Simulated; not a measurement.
# In3GaN4: the cost of one run

Method: DFT r2SCAN, scalar-relativistic, plane waves, PAW.

1 further run of the same task is left out (set aside as unsound or not needed). Runs told in other sessions of the task aren't counted.

## 1. The system as given

It takes space group P3m1 (No. 156, trigonal). The conventional cell has a = 3.455 Å, b = 3.455 Å, c = 11.249 Å, α = 90.00°, β = 90.00°, γ = 120.00°. Around In (site symmetry 3m) lie 4 N at 2.13 to 2.16 Å. In (site symmetry 3m) is surrounded by 4 N at 2.14 to 2.18 Å. Ga (site symmetry 3m) is surrounded by 4 N at 1.93 to 2.07 Å. N (site symmetry 3m) has 1 Ga at 1.93 Å and 3 In at 2.13 Å in its first shell of neighbours. N (site symmetry 3m) has 4 In at 2.14 to 2.16 Å in its first shell of neighbours. N (site symmetry 3m) has 3 Ga at 2.07 Å and 1 In at 2.18 Å in its first shell of neighbours. N (site symmetry 3m) has 4 In at 2.13 to 2.16 Å in its first shell of neighbours.

As a file:

```
In Ga N
1.0
    -3.45510    0.00000    0.00000
    -1.72755   -2.99221    0.00000
     0.00000    0.00000   11.24860
In Ga N
3 1 4
Cartesian
  0.0000 0.0000 8.4314
  -1.7276 -0.9974 0.1016
  -1.7276 -0.9974 5.5104
  0.0000 0.0000 2.7729
  0.0000 0.0000 0.8456
  0.0000 0.0000 6.2731
  -1.7276 -0.9974 3.3277
  -1.7276 -0.9974 9.1917
```

It goes back to an entry of the Materials Project, which need not be the stable form.

It is the result of an earlier relaxation at this level (volume 14.54 Å³/atom; gap on the mesh: 0.28 eV).

## 2. Zero of the scan

input.yaml

```yaml
crystal:
  lattice:
    - [-3.4551026229, 0.0, 0.0]
    - [-1.7275513115, -2.9922066441, 0.0]
    - [0.0, 0.0, 11.2485965707]
  atoms:
    - { symbol: In, position: [0.0, 0.0, 0.7495491716] }
    - { symbol: In, position: [0.3333333333, 0.3333333333, 0.0090330957] }
    - { symbol: In, position: [0.3333333333, 0.3333333333, 0.48987142] }
    - { symbol: Ga, position: [0.0, 0.0, 0.2465144184] }
    - { symbol: "N", position: [0.0, 0.0, 0.0751713374] }
    - { symbol: "N", position: [0.0, 0.0, 0.557682747] }
    - { symbol: "N", position: [0.3333333333, 0.3333333333, 0.295830514] }
    - { symbol: "N", position: [0.3333333333, 0.3333333333, 0.8171452959] }
basis:
  ecutwfc: 500
kpoints:
  mp_grid: { grid: [11, 11, 3] }
hamiltonian:
  xc: r2scan
scf:
  occupations: { method: gaussian, width: 0.03 }
output:
  forces: true
  stress: true
  eigenvalues: true
```

Run with:

```
dft run input.yaml --threads 2 --pin off --max-ram 5120MiB --backend cpu --events-out ev --progress --plain --runs-dir out
```

What time and memory should one allow on 2 threads of Intel Xeon 6975P-C (Granite Rapids), shared host?

About 13 s, with a peak of 0.75 GiB.
